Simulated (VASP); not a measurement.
# Li₂O: parallel tempering

Li₂O, Fm-3m (no. 225), 12 atoms in the cell. PBE, parallel tempering; PAW potentials O, Li (PBE set).

Ensemble: parallel tempering; Temperatures (K): 800, 880, 968, 1065; Steps between swap attempts: 5.

## Input

01/INCAR:
```
GGA = PE
PREC = Normal
ENCUT = 400
EDIFF = 1e-05
NELMIN = 4
NELM = 60
ALGO = Normal
LREAL = Auto
LASPH = .TRUE.
ISMEAR = 0
SIGMA = 0.05
ISYM = 0
LWAVE = .FALSE.
LCHARG = .FALSE.
IBRION = 0
NSW = 376
POTIM = 1.0
ISIF = 2
RANDOM_SEED = 553825 0 0
MDALGO = 3
LANGEVIN_GAMMA = 10 10
IMAGES = 4
LTEMPER = .TRUE.
NTEMPER = 5
TEBEG = 800
TEEND = 800
```

02/INCAR:
```
GGA = PE
PREC = Normal
ENCUT = 400
EDIFF = 1e-05
NELMIN = 4
NELM = 60
ALGO = Normal
LREAL = Auto
LASPH = .TRUE.
ISMEAR = 0
SIGMA = 0.05
ISYM = 0
LWAVE = .FALSE.
LCHARG = .FALSE.
IBRION = 0
NSW = 376
POTIM = 1.0
ISIF = 2
RANDOM_SEED = 553826 0 0
MDALGO = 3
LANGEVIN_GAMMA = 10 10
IMAGES = 4
LTEMPER = .TRUE.
NTEMPER = 5
TEBEG = 880
TEEND = 880
```

03/INCAR:
```
GGA = PE
PREC = Normal
ENCUT = 400
EDIFF = 1e-05
NELMIN = 4
NELM = 60
ALGO = Normal
LREAL = Auto
LASPH = .TRUE.
ISMEAR = 0
SIGMA = 0.05
ISYM = 0
LWAVE = .FALSE.
LCHARG = .FALSE.
IBRION = 0
NSW = 376
POTIM = 1.0
ISIF = 2
RANDOM_SEED = 553827 0 0
MDALGO = 3
LANGEVIN_GAMMA = 10 10
IMAGES = 4
LTEMPER = .TRUE.
NTEMPER = 5
TEBEG = 968
TEEND = 968
```

04/INCAR:
```
GGA = PE
PREC = Normal
ENCUT = 400
EDIFF = 1e-05
NELMIN = 4
NELM = 60
ALGO = Normal
LREAL = Auto
LASPH = .TRUE.
ISMEAR = 0
SIGMA = 0.05
ISYM = 0
LWAVE = .FALSE.
LCHARG = .FALSE.
IBRION = 0
NSW = 376
POTIM = 1.0
ISIF = 2
RANDOM_SEED = 553828 0 0
MDALGO = 3
LANGEVIN_GAMMA = 10 10
IMAGES = 4
LTEMPER = .TRUE.
NTEMPER = 5
TEBEG = 1065
TEEND = 1065
```

INCAR:
```
SYSTEM = Li2O
GGA = PE
PREC = Normal
ENCUT = 400
EDIFF = 1E-5
NELMIN = 4
NELM = 60
ALGO = Normal
LREAL = Auto
LASPH = .True.
ISMEAR = 0
SIGMA = 0.05
ISYM = 0
LWAVE = .False.
LCHARG = .False.
IBRION = 0
NSW = 376
POTIM = 1.0
ISIF = 2
RANDOM_SEED = 553825 0 0
MDALGO = 3
LANGEVIN_GAMMA = 10 10
IMAGES = 4
LTEMPER = .True.
NTEMPER = 5
TEBEG = 800
TEEND = 800
```

KPOINTS:
```
k-points
0
Monkhorst-Pack
  2 2 2
```

01/POSCAR:
```
Li2O
1.0
    4.6537087638      0.0000000000      0.0000000000
    0.0000000000      4.6537087638      0.0000000000
    0.0000000000      0.0000000000      4.6537087638
O Li
4 8
Direct
    0.0000000000      0.0000000000      0.0000000000
    0.0000000000      0.5000000000      0.5000000000
    0.5000000000      0.0000000000      0.5000000000
    0.5000000000      0.5000000000      0.0000000000
    0.2500000000      0.7500000000      0.7500000000
    0.2500000000      0.2500000000      0.7500000000
    0.2500000000      0.2500000000      0.2500000000
    0.2500000000      0.7500000000      0.2500000000
    0.7500000000      0.7500000000      0.2500000000
    0.7500000000      0.2500000000      0.2500000000
    0.7500000000      0.2500000000      0.7500000000
    0.7500000000      0.7500000000      0.7500000000
```

02/POSCAR:
```
Li2O
1.0
    4.6537087638      0.0000000000      0.0000000000
    0.0000000000      4.6537087638      0.0000000000
    0.0000000000      0.0000000000      4.6537087638
O Li
4 8
Direct
    0.0000000000      0.0000000000      0.0000000000
    0.0000000000      0.5000000000      0.5000000000
    0.5000000000      0.0000000000      0.5000000000
    0.5000000000      0.5000000000      0.0000000000
    0.2500000000      0.7500000000      0.7500000000
    0.2500000000      0.2500000000      0.7500000000
    0.2500000000      0.2500000000      0.2500000000
    0.2500000000      0.7500000000      0.2500000000
    0.7500000000      0.7500000000      0.2500000000
    0.7500000000      0.2500000000      0.2500000000
    0.7500000000      0.2500000000      0.7500000000
    0.7500000000      0.7500000000      0.7500000000
```

03/POSCAR:
```
Li2O
1.0
    4.6537087638      0.0000000000      0.0000000000
    0.0000000000      4.6537087638      0.0000000000
    0.0000000000      0.0000000000      4.6537087638
O Li
4 8
Direct
    0.0000000000      0.0000000000      0.0000000000
    0.0000000000      0.5000000000      0.5000000000
    0.5000000000      0.0000000000      0.5000000000
    0.5000000000      0.5000000000      0.0000000000
    0.2500000000      0.7500000000      0.7500000000
    0.2500000000      0.2500000000      0.7500000000
    0.2500000000      0.2500000000      0.2500000000
    0.2500000000      0.7500000000      0.2500000000
    0.7500000000      0.7500000000      0.2500000000
    0.7500000000      0.2500000000      0.2500000000
    0.7500000000      0.2500000000      0.7500000000
    0.7500000000      0.7500000000      0.7500000000
```

04/POSCAR:
```
Li2O
1.0
    4.6537087638      0.0000000000      0.0000000000
    0.0000000000      4.6537087638      0.0000000000
    0.0000000000      0.0000000000      4.6537087638
O Li
4 8
Direct
    0.0000000000      0.0000000000      0.0000000000
    0.0000000000      0.5000000000      0.5000000000
    0.5000000000      0.0000000000      0.5000000000
    0.5000000000      0.5000000000      0.0000000000
    0.2500000000      0.7500000000      0.7500000000
    0.2500000000      0.2500000000      0.7500000000
    0.2500000000      0.2500000000      0.2500000000
    0.2500000000      0.7500000000      0.2500000000
    0.7500000000      0.7500000000      0.2500000000
    0.7500000000      0.2500000000      0.2500000000
    0.7500000000      0.2500000000      0.7500000000
    0.7500000000      0.7500000000      0.7500000000
```

Commands:
```
cat potpaw_PBE.64/O/POTCAR potpaw_PBE.64/Li/POTCAR > POTCAR
mpirun -np 4 vasp_std > vasp.out
```

## Result

Mean potential energy by target temperature, over all images (they swap their temperatures):

| Target temperature (K) | Mean potential energy (eV/atom) |
|---|---|
| 800 | -4.6967 |
| 880 | -4.6870 |
| 968 | -4.6779 |
| 1065 | -4.6666 |

01/OSZICAR:
```
N       E                     dE             d eps       ncg     rms          rms(c)
DAV:   1     0.127649908354E+03    0.12765E+03   -0.12749E+04   184   0.986E+02
DAV:   2    -0.535650856579E+02   -0.18121E+03   -0.16848E+03   274   0.221E+02
DAV:   3    -0.639044699653E+02   -0.10339E+02   -0.10304E+02   219   0.582E+01
DAV:   4    -0.639813068165E+02   -0.76837E-01   -0.76779E-01   240   0.558E+00
DAV:   5    -0.639820269866E+02   -0.72017E-03   -0.72009E-03   240   0.535E-01    0.142E+01
DAV:   6    -0.575468023884E+02    0.64352E+01   -0.32343E+01   212   0.312E+01    0.576E+00
DAV:   7    -0.573694623913E+02    0.17734E+00   -0.68623E-01   184   0.613E+00    0.294E+00
DAV:   8    -0.573397701695E+02    0.29692E-01   -0.18180E-01   212   0.424E+00    0.606E-01
DAV:   9    -0.573371728623E+02    0.25973E-02   -0.37172E-02   233   0.119E+00    0.214E-01
DAV:  10    -0.573381606738E+02   -0.98781E-03   -0.25403E-03   205   0.384E-01    0.429E-02
DAV:  11    -0.573381861059E+02   -0.25432E-04   -0.17769E-04   226   0.769E-02    0.124E-02
DAV:  12    -0.573381898260E+02   -0.37200E-05   -0.24488E-06   148   0.139E-02
[... left out ...]
    375 T=   625. E= -.55337244E+02 F= -.56306918E+02 E0= -.56306918E+02  EK= 0.96967E+00 SP= 0.00E+00 SK= 0.00E+00
[... last step whole ...]
       N       E                     dE             d eps       ncg     rms          rms(c)
DAV:   1    -0.563192454028E+02   -0.12318E-01   -0.16146E-01   184   0.316E+00    0.690E-02
DAV:   2    -0.563198219705E+02   -0.57657E-03   -0.65253E-03   240   0.541E-01    0.397E-02
DAV:   3    -0.563197886539E+02    0.33317E-04   -0.47165E-05   226   0.607E-02    0.253E-02
DAV:   4    -0.563197694542E+02    0.19200E-04   -0.57247E-05   240   0.613E-02    0.708E-03
DAV:   5    -0.563197696006E+02   -0.14645E-06   -0.10801E-05   134   0.265E-02
    376 T=   626. E= -.55348606E+02 F= -.56319770E+02 E0= -.56319770E+02  EK= 0.97116E+00 SP= 0.00E+00 SK= 0.00E+00
```

Limits: 376 fs of 12 atoms are too short for converged averages; the cell is only 4.7 Å across, so each atom moves in step with near copies of itself.

VASP 6.6.1 took 1760 s on 4 cores (AMD EPYC 7R43 (Zen 3)), a shared host.
